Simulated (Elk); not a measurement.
**KI under changes of volume**

One of the cells (40.300 Å³/atom); the others are scaled copies at fixed shape and fractional positions:

```
CELL_PARAMETERS angstrom
4.31962 0.00000 0.00000
0.00000 4.31962 0.00000
0.00000 0.00000 4.31962
ATOMIC_POSITIONS crystal
I 0.50000 0.50000 0.50000
K 0.00000 0.00000 0.00000
```

Measurements of this composition are mostly on another form, of space group No. 225.

```yaml
Program: Elk 11.2.3 (patched build)
Functional: PBE
Potentials_or_basis: APW+lo converged
rgkmax: 10
k_mesh: 6 × 6 × 6
Occupations: fermi-dirac, width 0.05 eV
Spin: no spin polarisation
```

| volume (Å³/atom) | energy over the lowest point (meV/atom) | gap on the mesh (eV) |
| --- | --- | --- |
| 37.139 | ? | ? |
| 37.929 | 9.87 | 3.44 |
| 38.720 | 5.13 | 3.39 |
| 40.300 | 0.35 | 3.28 |
| 41.090 | 0.00 | 3.24 |
| 41.880 | 0.79 | 3.19 |

Question: What does the run at 37.139 Å³/atom give?

Answer: Energy over the lowest point 16.46 meV/atom; gap on the mesh 3.50 eV.

Worked out: A Birch-Murnaghan fit of order 3 (a polynomial in V^(-2/3)) to the other rows has its minimum at 40.93 Å³/atom with B0 = V·E''(V) = 12.5 GPa and B' = 4.8. It gives 16.43 meV/atom at 37.139 Å³/atom, against the run's 16.46. A straight line through the other rows of the gap, of slope -2.53 eV per unit of ln V, extrapolates to 3.49 eV, against the run's 3.50.

Energies are extrapolated to zero smearing.

Caveats: spin-orbit coupling is left out, which moves the levels of the heavy elements; some core charge leaks from the spheres.

A mesh can miss the band edges.

Cost: 6 timed runs behind this (PBE equation of state; inputs of 2 atoms) took 24 to 27 s of wall time each (median 26 s), on 4 threads of Arm Neoverse V2. Launch command: `OMP_NUM_THREADS=4 elk`. The hosts were shared with other jobs, which can slow a run.
